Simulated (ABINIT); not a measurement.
The system is B2Ru.

```
Ru B
1.0
     2.86500    0.00000    0.00000
     0.00000    4.64500    0.00000
     0.00000    0.00000    4.04500
Ru B
2 4
Direct
  0.50000 0.50000 0.15080
  0.00000 0.00000 0.84920
  0.50000 0.69100 0.63900
  0.50000 0.30900 0.63900
  0.00000 0.19100 0.36100
  0.00000 0.80900 0.36100
```

| Item | Value |
| --- | --- |
| Program | ABINIT 10.8.3 (patched build) |
| Task | relaxation of cell and atoms |
| Functional | LDA |
| Potentials or basis | JTH PAW LDA v2.0 |
| Cutoff | 408 eV |
| k mesh | 7 × 4 × 5 |
| Occupations | fermi-dirac, width 0.05 eV |
| Spin | no spin polarisation |

At the start: pressure -10.2 GPa; volume 8.97 Å³/atom.

Task: How do energy, volume and symmetry change on relaxing?

Result: Over 13 steps the energy falls by 13.4 meV/atom and the volume is 8.68 Å³/atom (-3.2 %); space group Pmmn (No. 59, to 0.05 Å).

Step by step:
```tsv
step	energy change (eV)	largest force (eV/Å)	pressure (GPa)	volume (Å³)
1	0.0000	0.4689	-10.22	53.83
2	-0.0684	0.3347	-0.30	52.17
3	-0.0752	0.2121	0.54	52.00
4	-0.0782	0.0869	0.30	52.02
5	-0.0790	0.0510	0.09	52.06
6	-0.0801	0.0336	-0.19	52.12
7	-0.0804	0.0251	-0.13	52.11
8	-0.0804	0.0134	-0.04	52.10
9	-0.0804	0.0063	0.00	52.09
10	-0.0804	0.0033	0.01	52.09
11	-0.0804	0.0024	0.00	52.09
12	-0.0804	0.0012	0.00	52.09
13	-0.0804	0.0008	0.00	52.09
```

Final structure:
```cif
data_structure
_symmetry_space_group_name_H-M 'P 1'
_symmetry_Int_Tables_number 1
_cell_length_a 2.8252
_cell_length_b 4.6043
_cell_length_c 4.0041
_cell_angle_alpha 90.000
_cell_angle_beta 90.000
_cell_angle_gamma 90.000
_cell_volume 52.09
loop_
_atom_site_label
_atom_site_type_symbol
_atom_site_fract_x
_atom_site_fract_y
_atom_site_fract_z
_atom_site_occupancy
Ru1 Ru 0.50000 0.50000 0.15145 1
Ru2 Ru 0.00000 0.00000 0.84855 1
B1 B 0.50000 0.69542 0.63720 1
B2 B 0.50000 0.30458 0.63720 1
B3 B 0.00000 0.19542 0.36280 1
B4 B 0.00000 0.80458 0.36280 1
```

Caveat: the atomic spheres overlap.

Timing: the LDA cell relaxation behind this (6 atoms in its input) took 2.3 min of wall time on 4 MPI ranks of Arm Neoverse V2. The command was `mpirun --bind-to none -np 4 abinit run.abi > log 2>&1`. The host was shared, so the time is rough.
